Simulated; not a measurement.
TiClO:

```
Ti Cl O
1.0
     3.38000    0.00000    0.00000
     0.00000    3.79000    0.00000
     0.00000    0.00000    8.03000
Ti Cl O
2 2 2
Direct
  0.50000 0.00000 0.87800
  0.00000 0.50000 0.12200
  0.00000 0.00000 0.68000
  0.50000 0.50000 0.32000
  0.00000 0.00000 0.06500
  0.50000 0.50000 0.93500
```

Base run:

| Quantity | Value |
| --- | --- |
| Program | unnamed code |
| Functional | r2SCAN |
| Potentials or basis | built-in PAW |
| Cutoff | 500 eV (not typed: the program's choice for these potentials) |
| k mesh | 8 × 7 × 4 |
| Occupations | fermi-dirac, width 0.05 eV |
| Spin | no spin polarisation |
| Hubbard terms | Ti d U = 5 eV |

Its results: band gap on the k mesh none (metal or under the smearing width); pressure 4.9 GPa; largest force 1.796 eV/Å.

The run is repeated on the same cell with these changes: hubbard terms from Ti d U = 5 eV to Ti d U = 1 eV. What comes out?

Band gap on the k mesh none (metal or under the smearing width); pressure 0.9 GPa; largest force 1.467 eV/Å.

Caveats: the cell's inner coordinates are idealised or old, which leaves forces on the atoms; U without spin polarisation on a metal has little footing; the PAW data sets come from PBE, with cores solved anew for the run's functional, which leaves a small shift of forces and pressure.

Of two timed runs behind this (r2SCAN+U band structure; inputs of 6 atoms), the shorter took 45 s of wall time and the longer 47 s, on 2 threads of Arm Neoverse V1. Launch command: `dft run input.yaml --threads 2 --pin off --max-ram 5632MiB --backend cpu --events-out ev --progress --plain --runs-dir out`. The hosts were shared, so the times are rough. The program was a development build.
